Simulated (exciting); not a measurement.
# HgS (F-43m) in exciting: further runs

One crystal, HgS, is run at these levels: AM05, PBEsol; tasks: real-space fields, equation of state.

Everything below comes from runs of exciting sodium. Logs are shortened: lines on timing, memory, paths and dates and some standing lists are left out, and cuts for length are marked.

## 1. Starting point

Symmetry: F-43m, No. 216, cubic system. Conventional cell: a = 5.852 Å, b = 5.852 Å, c = 5.852 Å, α = 90.00°, β = 90.00°, γ = 90.00°. Hg (site symmetry -43m) has 4 S at 2.53 Å as nearest neighbours. S (site symmetry -43m) is surrounded by 4 Hg at 2.53 Å.

Measurements of this composition are mostly on another form, of space group No. 152.

## 2. Real-space fields, AM05, collinear spin, ferromagnetic start

input.xml

```xml
<input>
  <title>HgS</title>
  <structure speciespath="./" tshift="false">
    <crystal scale="7.8192648252">
      <basevect>0.000000000000 0.999999999997 0.000000000000</basevect>
      <basevect>-0.816496580915 0.499999999987 0.288675134603</basevect>
      <basevect>0.000000000000 0.499999999987 0.866025403785</basevect>
    </crystal>
    <species speciesfile="Hg.xml" rmt="2.3">
      <atom coord="0.000000000000 0.000000000000 0.000000000000" bfcmt="0 0 -8"/>
    </species>
    <species speciesfile="S.xml" rmt="1.9">
      <atom coord="0.750000000000 0.750000000000 0.750000000000" bfcmt="0 0 0"/>
    </species>
  </structure>
  <groundstate do="fromscratch" ngridk="6 6 6" rgkmax="6.5" gmaxvr="14" lmaxapw="10" lmaxmat="10" lmaxvr="8" stype="Gaussian" swidth="0.00183747" nempty="20" ValenceRelativity="iora*" epsengy="1e-05" epspot="1e-05" maxscl="90" outputlevel="normal">
    <libxc exchange="XC_GGA_X_AM05" correlation="XC_GGA_C_AM05"/>
    <spin reducebf="0.5"/>
  </groundstate>
  <properties>
    <chargedensityplot>
      <plot3d>
        <box grid="21 21 21">
          <origin coord="0 0 0"/>
          <point coord="1 0 0"/>
          <point coord="0 1 0"/>
          <point coord="0 0 1"/>
        </box>
      </plot3d>
    </chargedensityplot>
    <elfplot>
      <plot3d>
        <box grid="21 21 21">
          <origin coord="0 0 0"/>
          <point coord="1 0 0"/>
          <point coord="0 1 0"/>
          <point coord="0 0 1"/>
        </box>
      </plot3d>
    </elfplot>
    <exccplot>
      <plot3d>
        <box grid="21 21 21">
          <origin coord="0 0 0"/>
          <point coord="1 0 0"/>
          <point coord="0 1 0"/>
          <point coord="0 0 1"/>
        </box>
      </plot3d>
    </exccplot>
  </properties>
</input>
```

Potentials or basis: all-electron LAPW+lo, shipped species files, valence relativity iora*.

Launch:

```sh
$ OMP_NUM_THREADS=1 exciting_smp
```

INFO.OUT:

```text
================================================================================
EXCITING SODIUM started
[... 10 lines left out ...]

 Lattice vectors (cartesian) :
      0.0000000000      7.8192648252      0.0000000000
     -6.3844029950      3.9096324125      2.2572273259
      0.0000000000      3.9096324125      6.7716819775

 Reciprocal lattice vectors (cartesian) :
      0.3280486999      0.8035519256     -0.4639309206
     -0.9841460998      0.0000000000      0.0000000000
      0.3280486999     -0.0000000000      0.9278618411

 Unit cell volume                           :     338.0514232647
 Brillouin zone volume                      :       0.7337647363

 Species :    1 (Hg)
     parameters loaded from                 :    Hg.xml
     name                                   :    mercury
     nuclear charge                         :     -80.00000000
     electronic charge                      :      80.00000000
     atomic mass                            :  365653.20120000
     muffin-tin radius                      :       2.30000000
     # of radial points in muffin-tin       :     450

     atomic positions (lattice) :
       1 :   0.00000000  0.00000000  0.00000000

     magnetic fields (cartesian) :
       1 :   0.00000000  0.00000000 -8.00000000

 Species :    2 (S)
     parameters loaded from                 :    S.xml
     name                                   :    sulphur
     nuclear charge                         :     -16.00000000
     electronic charge                      :      16.00000000
     atomic mass                            :   58452.74216000
     muffin-tin radius                      :       1.90000000
     # of radial points in muffin-tin       :     300

     atomic positions (lattice) :
       1 :   0.75000000  0.75000000  0.75000000

     magnetic fields (cartesian) :
       1 :   0.00000000  0.00000000  0.00000000

 Total number of atoms per unit cell        :       2

 Spin treatment                             :    spin-polarised
 Global magnetic field (cartesian) :        0.00000000   0.00000000   0.00000000
 collinear magnetisation in z-direction

 Number of Bravais lattice symmetries       :      48
 Number of crystal symmetries               :      24

 k-point grid                               :       6    6    6
 Total number of k-points                   :      22
 k-point set is reduced with crystal symmetries

 R^MT_min * |G+k|_max (rgkmax)              :       6.50000000
 Species with R^MT_min                      :       2 (S)
 Maximum |G+k| for APW functions            :       3.42105263
 Maximum |G| for potential and density      :      14.00000000

 G-vector grid sizes                        :      36    36    36
 Total number of G-vectors                  :   15593

 Maximum angular momentum used for
     APW functions                          :      10
     computing H and O matrix elements      :      10
     potential and density                  :       8
     inner part of muffin-tin               :       2

 Total nuclear charge                       :     -96.00000000
 Total electronic charge                    :      96.00000000
 Total core charge                          :      72.00000000
 Total valence charge                       :      24.00000000

 Number of empty states                     :      20
 Total number of valence states             :      66

 Maximum Hamiltonian size                   :     275
 Maximum number of plane-waves              :     259
 Total number of local-orbitals             :      16

 Exchange-correlation type                  :     100
     libxc; exchange: Armiento & Mattsson 05; correlation: Armiento & Mattsson 05 (see libxc for references)

 Smearing scheme                            :    Gaussian
 Smearing width                             :       0.00183747

[... 17 lines left out ...]
+ SCF iteration number :    1                                                  +
++++++++++++++++++++++++++++++++++++++++++++++++++++++++++++++++++++++++++++++++
 Total energy                               :    -20034.61327180
 _______________________________________________________________
 Fermi energy                               :         0.16474591
 Kinetic energy                             :     23082.45011231
 Coulomb energy                             :    -42729.37869724
 Exchange energy                            :      -378.64978138
 Correlation energy                         :        -9.03490548
 No external B-field energy in total energy

 DOS at Fermi energy (states/Ha/cell)       :         3.89895285

 Electron charges :
     core                                   :        72.00000000
     core leakage                           :         0.00174352
     valence                                :        24.00000000
     interstitial                           :         4.84476217
     charge in muffin-tin spheres :
                  atom     1    Hg          :        77.42595807
                  atom     2     S          :        13.72927976
     total charge in muffin-tins            :        91.15523783
     total charge                           :        96.00000000

 Moments :
     interstitial                           :        -0.04470173
     moment in muffin-tin spheres :
                  atom     1    Hg          :         0.08986054
                  atom     2     S          :        -0.03592446
     total moment in muffin-tins            :         0.05393608
     total moment                           :         0.00923434

++++++++++++++++++++++++++++++++++++++++++++++++++++++++++++++++++++++++++++++++
+ SCF iteration number :    2                                                  +
++++++++++++++++++++++++++++++++++++++++++++++++++++++++++++++++++++++++++++++++
 Total energy                               :    -20045.52804167
 _______________________________________________________________
 Fermi energy                               :         0.16218254
 Kinetic energy                             :     23074.89802796
 Coulomb energy                             :    -42732.62139812
 Exchange energy                            :      -378.76744696
 Correlation energy                         :        -9.03722456
 No external B-field energy in total energy

 DOS at Fermi energy (states/Ha/cell)       :         3.88678194

 Electron charges :
     core                                   :        72.00000000
     core leakage                           :         0.00171672
     valence                                :        24.00000000
     interstitial                           :         4.84896214
     charge in muffin-tin spheres :
                  atom     1    Hg          :        77.56698605
                  atom     2     S          :        13.58405181
     total charge in muffin-tins            :        91.15103786
     total charge                           :        96.00000000

 Moments :
     interstitial                           :        -0.01960789
     moment in muffin-tin spheres :
                  atom     1    Hg          :         0.04562486
                  atom     2     S          :        -0.01676991
     total moment in muffin-tins            :         0.02885495
     total moment                           :         0.00924705

 RMS change in effective potential (target) :  0.733610E-01  ( 0.100000E-04)
 Absolute change in total energy   (target) :   10.9148      ( 0.100000E-04)
 Charge distance                   (target) :  0.366950E-02  ( 0.100000E-04)
[... 470 lines left out ...]
 Moments :
     interstitial                           :        -0.00000202
     moment in muffin-tin spheres :
                  atom     1    Hg          :         0.00000622
                  atom     2     S          :        -0.00000136
     total moment in muffin-tins            :         0.00000486
     total moment                           :         0.00000285

 RMS change in effective potential (target) :  0.297156E-07  ( 0.100000E-04)
 Absolute change in total energy   (target) :  0.172803E-05  ( 0.100000E-04)
 Charge distance                   (target) :  0.204440E-08  ( 0.100000E-04)

++++++++++++++++++++++++++++++++++++++++++++++++++++++++++++++++++++++++++++++++
+ SCF iteration number :   16                                                  +
++++++++++++++++++++++++++++++++++++++++++++++++++++++++++++++++++++++++++++++++
 Total energy                               :    -20049.59584622
 _______________________________________________________________
 Fermi energy                               :         0.15334721
 Kinetic energy                             :     23071.45678573
 Coulomb energy                             :    -42733.23165700
 Exchange energy                            :      -378.78351670
 Correlation energy                         :        -9.03745825
 No external B-field energy in total energy

 DOS at Fermi energy (states/Ha/cell)       :         7.77347202

 Electron charges :
     core                                   :        72.00000000
     core leakage                           :         0.00170133
     valence                                :        24.00000000
     interstitial                           :         4.86410527
     charge in muffin-tin spheres :
                  atom     1    Hg          :        77.62952111
                  atom     2     S          :        13.50637362
     total charge in muffin-tins            :        91.13589473
     total charge                           :        96.00000000

 Moments :
     interstitial                           :        -0.00000095
     moment in muffin-tin spheres :
                  atom     1    Hg          :         0.00000303
                  atom     2     S          :        -0.00000063
     total moment in muffin-tins            :         0.00000240
     total moment                           :         0.00000145

 RMS change in effective potential (target) :  0.454762E-08  ( 0.100000E-04)
 Absolute change in total energy   (target) :  0.796321E-06  ( 0.100000E-04)
 Charge distance                   (target) :  0.742013E-09  ( 0.100000E-04)

++++++++++++++++++++++++++++++++++++++++++++++++++++++++++++++++++++++++++++++++
| Convergency criteria checked for the last 2 iterations                       +
| Convergence targets achieved. Performing final SCF iteration                 +
++++++++++++++++++++++++++++++++++++++++++++++++++++++++++++++++++++++++++++++++
 Total energy                               :    -20049.59584709
 _______________________________________________________________
 Fermi energy                               :         0.15334721
 Kinetic energy                             :     23071.45678507
 Coulomb energy                             :    -42733.23165719
 Exchange energy                            :      -378.78351672
 Correlation energy                         :        -9.03745825
 No external B-field energy in total energy

 DOS at Fermi energy (states/Ha/cell)       :         7.77346923

 Electron charges :
     core                                   :        72.00000000
     core leakage                           :         0.00170133
     valence                                :        24.00000000
     interstitial                           :         4.86410526
     charge in muffin-tin spheres :
                  atom     1    Hg          :        77.62952112
                  atom     2     S          :        13.50637361
     total charge in muffin-tins            :        91.13589474
     total charge                           :        96.00000000

 Moments :
     interstitial                           :        -0.00000054
     moment in muffin-tin spheres :
                  atom     1    Hg          :         0.00000160
                  atom     2     S          :        -0.00000035
     total moment in muffin-tins            :         0.00000124
     total moment                           :         0.00000071

++++++++++++++++++++++++++++++++++++++++++++++++++++++++++++++++++++++++++++++++
[... 9 lines left out ...]
| EXCITING SODIUM stopped                                                      =
================================================================================
```

Run time: 2 min. Hardware: 1 thread of Arm Neoverse V2, shared host; peak memory 0.17 GiB.

Results:

| Quantity | Value |
| --- | --- |
| Band gap on the k mesh | none (metal or under the smearing width) |
| Net moment | 0.00 μB per cell |
| All electrons inside the program's atomic spheres | Hg 77.63; S 13.51 (radii Hg 2.3, S 1.9 bohr) |

Spin-orbit coupling is left out, which matters for the levels of Hg.

(Part 1 of 2 ends here.)
